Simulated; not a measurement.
# SrMn2P2 (P-3m1): reference runs

Reference runs on SrMn2P2: the cell as given and a disturbed copy.

Program: an electronic-structure code. These are calculated values, not measurements. Logs are shortened: lines on timing, memory, paths and dates and some standing lists are left out, and cuts for length are marked.

**What was measured.**

From “First-order transitions at the Neel temperatures of trigonal SrMn2P2 and CaMn2P2 single crystals containing corrugated-honeycomb Mn sublattices”, 2021, arxiv:2105.02394, for a bulk crystal of SrMn2P2: band gap 0.124 ± 0.003 eV (from transport).

The results are compared with them further down.

## Step 1: The crystal as given

Symmetry: P-3m1, No. 164, trigonal system. Conventional cell: a = 3.852 Å, b = 3.852 Å, c = 7.126 Å, α = 90.00°, β = 90.00°, γ = 120.00°. Sr (site symmetry -3m) is surrounded by 6 P at 3.06 Å. Mn (site symmetry 3m) is surrounded by 4 P at 2.27 to 2.32 Å. P (site symmetry 3m) has 4 Mn at 2.27 to 2.32 Å as nearest neighbours.

The cell is a database's computed one.

## Step 2: Single point, PBE, collinear spin, ferromagnetic start

File input.yaml:

```yaml
crystal:
  lattice:
    - [3.8517263772, 0.0, 0.0]
    - [-1.9258631886, 3.3356928911, 0.0]
    - [0.0, 0.0, 7.125747]
  atoms:
    - { symbol: Sr, position: [0.0, 0.0, 0.0] }
    - { symbol: Mn, position: [0.3333333333, 0.6666666667, 0.612226], spin: 4.0 }
    - { symbol: Mn, position: [0.6666666667, 0.3333333333, 0.387774], spin: 4.0 }
    - { symbol: P, position: [0.3333333333, 0.6666666667, 0.294059] }
    - { symbol: P, position: [0.6666666667, 0.3333333333, 0.705941] }
hamiltonian:
  xc: pbe
  pseudopotentials: { kind: paw }
magnetization:
  spin_polarized: true
kpoints:
  mp_grid: { grid: [8, 8, 4] }
scf:
  occupations: { method: fermi_dirac, width: 0.05 }
output:
  forces: true
  stress: true
  eigenvalues: true
```

Potentials or basis: built-in PAW.

Started as:

```bash
dft run input.yaml --threads 2 --pin off --max-ram 5120MiB --backend cpu --events-out ev --progress --plain --runs-dir out
```

The log of the run:

```text
Warning: RAYON_NUM_THREADS=2 ignored (pool sized by the plan → 2); use --threads N
Engine: dft, aarch64-unknown-linux-gnu
Pseudopotentials: kind: paw
Pseudopotential: Sr, paw, valence charge 10, recommended cutoff 420 eV (normal), Sr.paw
Pseudopotential: Mn, paw, valence charge 15, recommended cutoff 420 eV (normal), Mn.paw
Pseudopotential: P, paw, valence charge 5, recommended cutoff 420 eV (normal), P.paw
Functional definition: PBE
  parameter kappa = 0.804
  parameter beta = 0.06672455060314922
  exchange = pbe_x(kappa = kappa, mu = beta*pi^2/3)
  correlation = pbe_c(beta = beta)
Crystal: 5 atoms, lattice volume = 91.553 Å³
Basis set: ecut = 420 eV, 1811 PW (Γ), exchange–correlation on 54×54×96 points (8 copies of the dense FFT grid, shifted against one another)
Bands: 35, of which v1, the nominal top of the filled ones, is band 25 counted from 1 (24 counted from 0)
Symmetry: 12 space group operations
Space group: P-3m1 (ITA 164), of the structure as read, at distance tolerance 4.5e-5 Å
Magnetic group: BNS 164.85 (UNI 1315), of the structure as read, at distance tolerance 4.5e-5 Å
k-points: 35 of 256
Non-local potential: Sr, projectors of the file, l = 0: 3, l = 1: 2, l = 2: 2
Non-local potential: Mn, projectors of the file, l = 0: 3, l = 1: 2, l = 2: 3, l = 3: 1
Non-local potential: P, projectors of the file, l = 0: 2, l = 1: 2, l = 2: 2
PAW form: soft (Blöchl's): semilocal exchange-correlation on the pseudo side does not see the compensation charge
PAW one-centre angular grid: Sr, 110 points (default); XC on 64 Gauss nodes
PAW one-centre angular grid: Mn, 590 points (default); XC on 64 Gauss nodes
PAW one-centre angular grid: P, 110 points (default); XC on 64 Gauss nodes
Initial density: superposition of atomic densities (chi_scale 0.1, normalization cell, long waves kept (reshape's long-wave potential 0.15 eV rms))
Starting moments: Σ|m| = 8 μB on 2 of 5 sites
Initial wavefunctions: pseudopotential atomic-orbital guess
Functional: x = pbe(κ = 0.804, μ = 0.2195149727645171), c = pbe(β = 0.06672455060314922)
SCF iter   1: F=—  HF=-12858.441695 eV  |F-HF|=—  |Δ(HF+E_count)|=         —  Δρ=1.19e-1 (↑1.19e-1 ↓6.03e-2)  dr2=1.09e1  dr2_m=6.40e0  M=4.082 μB ∫|m|=4.748 μB  β_m=0.30  ethr=3.10e-3  ⟨swp⟩=9.3  Hψ=13316  notcnv=0  defer=1
Mixer restart at iter 1: flushing history
preconditioner: auto → Kerker (q_TF=auto, 2.467 Å⁻¹)  [metal: Δε(μ)=0.007 eV  Ē_g=9.447 eV  σ=0.050 eV  W_gap=0.03  n_scr=22 (ndim 8)  ℏωp=22.0 eV  f_vac=0.000  D(μ)=3.64/eV (n_scr^D=36)]
spin=Collinear: Kerker preconditioning applied to the charge; magnetization (m = ρ↑ − ρ↓) channel mixes plain (no charge-response kernel on spin).
SCF iter   2: F=—  HF=-12855.579521 eV  |F-HF|=—  |Δ(HF+E_count)|=    2.86e0  Δρ=4.73e-2 (↑4.73e-2 ↓4.70e-2)  dr2=2.88e0  dr2_m=1.70e0  M=4.633 μB ∫|m|=5.270 μB  β_m=0.42  ethr=3.10e-3  ⟨swp⟩=3.5  Hψ=4888  notcnv=0  defer=175
SCF iter   3: F=—  HF=-12855.941486 eV  |F-HF|=—  |Δ(HF+E_count)|=   3.62e-1  Δρ=3.00e-2 (↑2.46e-2 ↓3.00e-2)  dr2=6.26e-1  dr2_m=5.75e-1  M=4.451 μB ∫|m|=5.075 μB  β_m=0.60  ethr=3.10e-3  ⟨swp⟩=2.4  Hψ=3352  notcnv=0  defer=180
SCF iter   4: F=—  HF=-12856.514847 eV  |F-HF|=—  |Δ(HF+E_count)|=   5.73e-1  Δρ=6.86e-3 (↑4.59e-3 ↓6.86e-3)  dr2=2.73e-1  dr2_m=5.01e-3  M=4.224 μB ∫|m|=4.816 μB  β_m=0.80  ethr=1.25e-3  ⟨swp⟩=3.3  Hψ=4413  notcnv=0  defer=184
SCF iter   5: F=—  HF=-12856.464152 eV  |F-HF|=—  |Δ(HF+E_count)|=         —  Δρ=5.88e-3 (↑5.88e-3 ↓1.88e-3)  dr2=3.52e-2  dr2_m=4.49e-3  M=4.127 μB ∫|m|=4.689 μB  β_m=0.80  ethr=5.46e-4  ⟨swp⟩=3.0  Hψ=3914  notcnv=0  defer=186
Mixer restart at iter 5: flushing history
SCF iter   6: F=—  HF=-12856.480613 eV  |F-HF|=—  |Δ(HF+E_count)|=   1.65e-2  Δρ=4.87e-3 (↑4.87e-3 ↓9.44e-4)  dr2=2.06e-2  dr2_m=4.72e-3  M=4.219 μB ∫|m|=4.776 μB  β_m=0.64  ethr=7.05e-5  ⟨swp⟩=2.7  Hψ=5187  notcnv=0  defer=186
SCF iter   7: F=—  HF=-12856.472144 eV  |F-HF|=—  |Δ(HF+E_count)|=   8.47e-3  Δρ=8.54e-4 (↑8.54e-4 ↓8.22e-4)  dr2=2.89e-3  dr2_m=1.13e-5  M=4.176 μB ∫|m|=4.733 μB  β_m=0.82  ethr=4.12e-5  ⟨swp⟩=2.1  Hψ=4123  notcnv=0  defer=185
SCF iter   8: F=—  HF=-12856.473124 eV  |F-HF|=—  |Δ(HF+E_count)|=   9.80e-4  Δρ=6.34e-4 (↑6.34e-4 ↓2.08e-4)  dr2=4.42e-4  dr2_m=8.33e-5  M=4.196 μB ∫|m|=4.752 μB  β_m=0.91  ethr=5.78e-6  ⟨swp⟩=2.0  Hψ=3793  notcnv=0  defer=186
SCF iter   9: F=—  HF=-12856.473127 eV  |F-HF|=—  |Δ(HF+E_count)|=   3.69e-6  Δρ=2.61e-4 (↑2.61e-4 ↓8.95e-5)  dr2=1.10e-4  dr2_m=9.95e-6  M=4.194 μB ∫|m|=4.751 μB  β_m=0.95  ethr=8.83e-7  ⟨swp⟩=2.2  Hψ=3142  notcnv=0  defer=186
SCF iter  10: F=—  HF=-12856.473125 eV  |F-HF|=—  |Δ(HF+E_count)|=   2.54e-6  Δρ=2.02e-5 (↑2.02e-5 ↓1.76e-5)  dr2=2.55e-6  dr2_m=1.89e-8  M=4.193 μB ∫|m|=4.749 μB  β_m=0.98  ethr=2.19e-7  ⟨swp⟩=2.0  Hψ=3190  notcnv=0  defer=186
SCF iter  11: F=—  HF=-12856.473129 eV  |F-HF|=—  |Δ(HF+E_count)|=   4.52e-6  Δρ=2.15e-5 (↑2.15e-5 ↓6.20e-6)  dr2=1.02e-6  dr2_m=6.36e-8  M=4.193 μB ∫|m|=4.749 μB  β_m=0.98  ethr=5.11e-9  ⟨swp⟩=2.0  Hψ=3393  notcnv=0  defer=186
SCF iter  12: F=—  HF=-12856.473129 eV  |F-HF|=—  |Δ(HF+E_count)|=   7.29e-8  Δρ=7.83e-6 (↑7.83e-6 ↓2.50e-6)  dr2=1.23e-7  dr2_m=7.46e-9  M=4.193 μB ∫|m|=4.749 μB  β_m=0.94  ethr=2.05e-9  ⟨swp⟩=1.3  Hψ=2476  notcnv=0  defer=186
SCF iter  13: F=-12856.473129 eV  HF=-12856.473129 eV  |F-HF|=3.27e-11  |Δ(HF+E_count)|=   1.85e-8  Δρ=5.63e-7 (↑4.80e-7 ↓5.63e-7)  dr2=7.54e-10  dr2_m=2.67e-11  M=4.193 μB ∫|m|=4.749 μB  ethr=2.00e-10  ⟨swp⟩=12.4  Hψ=12487  notcnv=0
SCF 1 converged in 13 iterations: F = -12856.473129 eV  dr2 = 7.54e-10
SCF converged after 13 iterations
Magnetization: 4.1928 μB (27.0964 up, 22.9036 down)
Absolute magnetization: 4.7499 μB (∫|ρ↑−ρ↓|, with the PAW one-centre terms)
Spin contamination: 0.1512 ħ² per cell (⟨S²⟩ above its minimum at these occupations)
Per-site moments (μB) at R_I (Å): [(0.0037898698879086615, 1.2603832548045872), (1.997667312604706, 0.9352107376214625), (1.9976673126047053, 0.9352107376214625), (-0.08590116849913912, 0.9352107376214625), (-0.08590116849913952, 0.9352107376214625)]
Free energy (F): -12856.473129 eV
Harris-Foulkes:  -12856.473129 eV  (|F-HF|=3.27e-11)
Internal energy: -12856.444575 eV  (E = F + TS)
E sigma→0 (E₀):  -12856.458852 eV
Entropy (-TS):   -0.028555 eV (-5.711 meV/atom)
Fermi energy:    10.949260 eV
--- Per-component energies (eV) ---
  E_band       = -611.373777
  E_kinetic    = 1004.310242
  E_local      = -6413.832282  (includes V_loc(G=0)·N_el)
  E_nonlocal   = 752.645988
  E_hartree    = 2639.744547
  E_xc         = -527.096123
  E_vxc        = -579.225317  (∫ρ·V_xc dr)
  E_paw        = -6434.323266  (= ΣΔE_a)
  E_vpaw       = -654.761256  (= ΣTr[D̂ρ^β])
  E_aug_tail   = -0.000014  (compensation charges beyond the density's cutoff)
  E_ewald      = -3877.893667
  E_smearing   = -0.028555  (= −TS)
  E_closure    = -0.000000  (closes the sum)
  Σ components = -12856.473129   (vs F -12856.473129, Δ=0.00e0)
--- Forces (eV/Å), atoms counted from 1 ---
  atom   1  Sr     0.00000000     0.00000000     0.00000000
  atom   2  Mn    -0.00000000    -0.00000000    -0.06593705
  atom   3  Mn    -0.00000000     0.00000000     0.06593705
  atom   4  P      0.00000000    -0.00000000    -0.00107219
  atom   5  P      0.00000000     0.00000000     0.00107219
  max |Σ_I F_I| component: 1.39e-17 eV/Å
--- Stress (GPa, compression-positive) ---
       -0.346538       0.000000       0.000000
       -0.000000      -0.346538       0.000000
        0.000000       0.000000      -0.343346
  P = ⅓ Tr σ = -0.3455 GPa (-3.455 kbar)
--- Band table (eV; the first three rows and the last of 70) ---
  k-point 0 ↑: bands = ["-69.1762", "-69.1539", "-38.0236", "-38.0236", "-37.9639", "-37.9639", "-37.8248", "-37.7647", "-23.9779", "-6.1923", "-5.8933", "-5.8933", "-0.8906", "0.5348", "6.0164", "7.0024", "7.0024", "7.0942", "7.2881", "7.2881", "9.0655", "9.0655", "9.5937", "10.1397", "10.1397", "12.3334", "12.3334", "12.3905", "13.1830", "13.5711", "13.5711", "14.5923", "15.0631", "15.0631", "15.4048"]
  k-point 1 ↑: bands = ["-69.1762", "-69.1539", "-38.0236", "-38.0236", "-37.9639", "-37.9639", "-37.8248", "-37.7647", "-23.9779", "-6.1973", "-5.8934", "-5.8934", "-0.7513", "0.3467", "6.0922", "6.9718", "6.9718", "7.1749", "7.3204", "7.3204", "9.0984", "9.0984", "9.5951", "10.1059", "10.1059", "11.6055", "12.4114", "12.4114", "13.2379", "13.2379", "14.0776", "14.8705", "15.1128", "15.1128", "15.2885"]
  k-point 2 ↑: bands = ["-69.1762", "-69.1539", "-38.0236", "-38.0236", "-37.9639", "-37.9639", "-37.8248", "-37.7647", "-23.9778", "-6.2023", "-5.8934", "-5.8934", "-0.5437", "0.0923", "6.1610", "6.9460", "6.9460", "7.2692", "7.3481", "7.3481", "9.1326", "9.1326", "9.6018", "10.0714", "10.0714", "11.1551", "12.5637", "12.5637", "12.8989", "12.8989", "14.5444", "15.0108", "15.0889", "15.0889", "15.5559"]
  k-point 34 ↓: bands = ["-66.8650", "-66.8617", "-35.7749", "-35.7684", "-35.6815", "-35.6267", "-35.6159", "-35.5926", "-23.9302", "-6.3052", "-6.1632", "-6.0247", "0.5673", "0.7931", "6.4192", "6.5331", "7.3834", "7.4113", "8.0995", "8.1838", "9.8676", "10.3207", "10.6700", "10.7651", "11.4205", "11.8946", "11.9838", "12.5403", "12.7750", "13.5100", "14.3830", "15.0064", "16.8864", "17.1631", "17.7108"]
```

Run time: 9.3 s. Hardware: 2 threads of Arm Neoverse V2, shared host; peak memory 0.47 GiB.

What came out:

- Free energy: -12856.4731 eV
- Pressure: -0.3 GPa
- Largest force: 0.066 eV/Å
- Band gap on the k mesh: none (metal or under the smearing width)
- Net moment: 4.19 μB per cell
- Absolute moment: 4.75 μB per cell
- Site moments: Sr +0.00; Mn +2.00; P -0.09 μB

Forces on the atoms (eV/Å):
```
Sr   0.000  0.000  0.000
Mn   0.000  0.000 -0.066
Mn   0.000  0.000  0.066
P    0.000  0.000 -0.001
P    0.000  0.000  0.001
```

Levels at points of the mesh, in eV from the Fermi level:
Spin up:
| k point | band 25 | band 26 | band 27 | band 28 | band 29 | band 30 |
| --- | --- | --- | --- | --- | --- | --- |
| (0.00, 0.00, 0.00) | -0.81 | 1.38 | 1.38 | 1.44 | 2.23 | 2.62 |
| (0.00, 0.00, -0.50) | -0.88 | 0.21 | 1.61 | 1.61 | 1.95 | 1.95 |
| (0.00, -0.50, 0.00) | -0.97 | -0.87 | -0.79 | -0.70 | 0.05 | 1.45 |
| (0.00, -0.50, -0.50) | -0.97 | -0.95 | -0.90 | -0.51 | 0.87 | 1.87 |
Spin down:
```tsv
k point	band 21	band 22	band 23	band 24	band 25	band 26
(0.00, 0.00, 0.00)	-0.56	-0.56	0.55	0.92	0.92	1.73
(0.00, 0.00, -0.50)	-0.42	-0.42	0.76	0.76	0.76	0.95
(0.00, -0.50, 0.00)	-1.08	-0.78	-0.26	0.35	0.41	0.81
(0.00, -0.50, -0.50)	-0.88	-0.65	-0.38	-0.05	0.71	0.80
```

Caveat: only a ferromagnetic start was run, and an antiferromagnetic order may lie lower in energy.

## Step 3: Single point, PBE, collinear spin, ferromagnetic start (atoms moved at random, drawn with an rms of 0.05 Å)

File input.yaml:

```yaml
crystal:
  lattice:
    - [3.8517263772, 0.0, 0.0]
    - [-1.9258631886, 3.3356928911, 0.0]
    - [0.0, 0.0, 7.125747]
  atoms:
    - { symbol: Sr, position: [2.8e-05, -0.011726, -0.001726] }
    - { symbol: Mn, position: [0.34671, 0.681877, 0.607667], spin: 4.0 }
    - { symbol: Mn, position: [0.676135, 0.332777, 0.391864], spin: 4.0 }
    - { symbol: P, position: [0.332024, 0.675293, 0.295164] }
    - { symbol: P, position: [0.663765, 0.341735, 0.703507] }
hamiltonian:
  xc: pbe
  pseudopotentials: { kind: paw }
magnetization:
  spin_polarized: true
kpoints:
  mp_grid: { grid: [8, 8, 4] }
scf:
  occupations: { method: fermi_dirac, width: 0.05 }
output:
  forces: true
  stress: true
  eigenvalues: true
  write_density: true
  write_potential: true
  elf: true
  volumetric_format: npy
```

Potentials or basis: built-in PAW.

Started as:

```bash
dft run input.yaml --threads 2 --pin off --max-ram 5120MiB --backend cpu --events-out ev --progress --plain --runs-dir out
```

It took 73 s on 2 threads of Arm Neoverse V2, shared host; peak memory 0.77 GiB.

It converged, with:

| Quantity | Value |
| --- | --- |
| Free energy | -12856.4124 eV |
| Pressure | 0.3 GPa |
| Largest force | 0.776 eV/Å |
| Band gap on the k mesh | none (metal or under the smearing width) |
| Net moment | 4.04 μB per cell |
| Absolute moment | 4.60 μB per cell |
| Site moments | Sr +0.00; Mn +1.91, +1.92; P -0.08 μB |

Forces in eV/Å, atoms in the order of the input:
```
Sr  -0.129  0.249  0.050
Mn  -0.368 -0.294  0.459
Mn  -0.479  0.297 -0.533
P    0.516 -0.299 -0.279
P    0.459  0.046  0.303
```

Stress tensor (GPa, compression positive):
```
-1.15  0.13  0.00
 0.13  0.10  0.23
 0.00  0.23  1.97
```

Levels at points of the mesh, in eV from the Fermi level:
Spin up:
```
              k point  band 24  band 25  band 26  band 27  band 28  band 29  band 30  band 31  band 32  band 33
   (0.00, 0.00, 0.00)    -0.75    -0.75     1.36     1.39     1.41     2.29     2.57     2.66     3.68     4.14
  (0.00, 0.00, -0.50)    -0.81    -0.81     0.18     1.60     1.66     1.88     1.98     3.69     4.00     4.12
  (0.00, -0.50, 0.00)    -1.37    -0.90    -0.89    -0.82    -0.67     0.15     1.51     2.94     4.66     4.86
 (0.00, -0.50, -0.50)    -1.62    -1.04    -0.94    -0.83    -0.44     0.83     1.89     2.09     4.18     4.60
  (-0.50, 0.00, 0.00)    -1.35    -0.91    -0.83    -0.75    -0.60     0.09     1.56     3.00     4.64     4.86
 (-0.50, 0.00, -0.50)    -1.60    -0.98    -0.85    -0.80    -0.47     0.90     1.87     2.14     4.17     4.55
 (-0.50, -0.50, 0.00)    -1.34    -0.91    -0.79    -0.70    -0.65     0.08     1.57     3.03     4.67     4.87
(-0.50, -0.50, -0.50)    -1.59    -0.95    -0.84    -0.79    -0.48     0.93     1.95     2.05     4.18     4.54
```
Spin down:
```
              k point  band 19  band 20  band 21  band 22  band 23  band 24  band 25  band 26  band 27  band 28
   (0.00, 0.00, 0.00)    -2.88    -2.83    -0.65    -0.49     0.55     0.91     0.93     1.62     2.54     2.55
  (0.00, 0.00, -0.50)    -2.78    -2.73    -0.52    -0.35     0.69     0.74     0.79     0.89     2.21     2.28
  (0.00, -0.50, 0.00)    -2.65    -2.37    -1.10    -0.76    -0.37     0.32     0.36     0.67     1.02     1.10
 (0.00, -0.50, -0.50)    -2.58    -2.54    -0.87    -0.68    -0.43    -0.15     0.58     0.76     1.06     1.20
  (-0.50, 0.00, 0.00)    -2.63    -2.39    -1.11    -0.84    -0.31     0.35     0.37     0.78     1.07     1.14
 (-0.50, 0.00, -0.50)    -2.69    -2.53    -0.94    -0.66    -0.42    -0.11     0.69     0.85     1.11     1.20
 (-0.50, -0.50, 0.00)    -2.62    -2.39    -1.11    -0.86    -0.30     0.34     0.38     0.81     1.10     1.13
(-0.50, -0.50, -0.50)    -2.69    -2.55    -0.96    -0.67    -0.41    -0.10     0.72     0.86     1.13     1.21
```

Caveat: only a ferromagnetic start was run, and an antiferromagnetic order may lie lower in energy.

## Step 4: Comparison with measurements

Step 2. Measured gap of SrMn2P2: 0.124 eV (from transport; “First-order transitions at the Neel temperatures of trigonal SrMn2P2 and CaMn2P2 single crystals containing corrugated-honeycomb Mn sublattices”, 2021, arxiv:2105.02394). This calculation gives 0.00 eV (-0.12 eV). Spin-orbit coupling on Sr is left out. The value is that of PBE on a finite k mesh, which can miss the band edges, without temperature or zero-point motion. Semilocal functionals fall short of measured gaps as a rule. The run's magnetic order (collinear spin, ferromagnetic start) needn't be the measured crystal's. The cell is a database's relaxed one, not the measured one, which moves gaps too.
